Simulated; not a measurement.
CaGe2Pd2:

```xyz
5
Lattice="-2.1546 2.1546 5.0561 2.1546 -2.1546 5.0561 2.1546 2.1546 -5.0561" Properties=species:S:1:pos:R:3 pbc="T T T"
Pd    2.1546    0.0000    2.5280
Pd    0.0000    2.1546    2.5280
Ge    0.0000    0.0000    6.3078
Ge    0.0000    0.0000    3.8043
Ca    0.0000    0.0000    0.0000
```

The cell is a database's computed one.

* Program: an electronic-structure code
* Task: relaxation of cell and atoms
* Functional: RPBE
* Potentials or basis: built-in PAW
* Cutoff: 420 eV (not typed: the program's choice for these potentials)
* k mesh: 9 × 9 × 9
* Occupations: fermi-dirac, width 0.05 eV
* Spin: no spin polarisation

At the start: volume 18.78 Å³/atom.

**Question.** How do energy, volume and symmetry change on relaxing?

**Answer.** It ends after 5 steps and the volume is 19.89 Å³/atom (+6.0 %); space group I4/mmm (No. 139, to 0.05 Å).

The path:
| step | energy change (eV) | largest force (eV/Å) | volume (Å³) |
| --- | --- | --- | --- |
| 1 | 0.0000 | 0.1809 | 93.89 |
| 2 | -0.0834 | 0.1044 | 99.65 |
| 3 | -0.0845 | 0.0409 | 99.45 |
| 4 | -0.0847 | 0.0000 | 99.47 |
| 5 | -0.0861 | 0.0002 | 99.47 |

Final structure:
```xyz
5
Lattice="-2.2038 2.2038 5.1205 2.2038 -2.2038 5.1205 2.2038 2.2038 -5.1205" Properties=species:S:1:pos:R:3 pbc="T T T"
Pd    2.2038    0.0000    2.5603
Pd    0.0000    2.2038    2.5603
Ge    0.0000    0.0000    6.4063
Ge    0.0000    0.0000    3.8347
Ca    0.0000    0.0000    0.0000
```

Caveat: the plane-wave basis is chosen anew once the cell has moved, so the energies of steps on either side of that aren't comparable; the PAW data sets come from PBE, with cores solved anew for the run's functional, which leaves a small shift of forces and pressure.

Time and hardware: the RPBE cell relaxation behind this (5 atoms in its input) took 21 s on 2 threads of Intel Xeon 6975P-C (Granite Rapids), with a peak memory of 0.66 GiB. Command: `dft run input.yaml --threads 2 --pin off --max-ram 5632MiB --backend cpu --events-out ev --progress --plain --runs-dir out`. The host was shared, and the program was a development build.
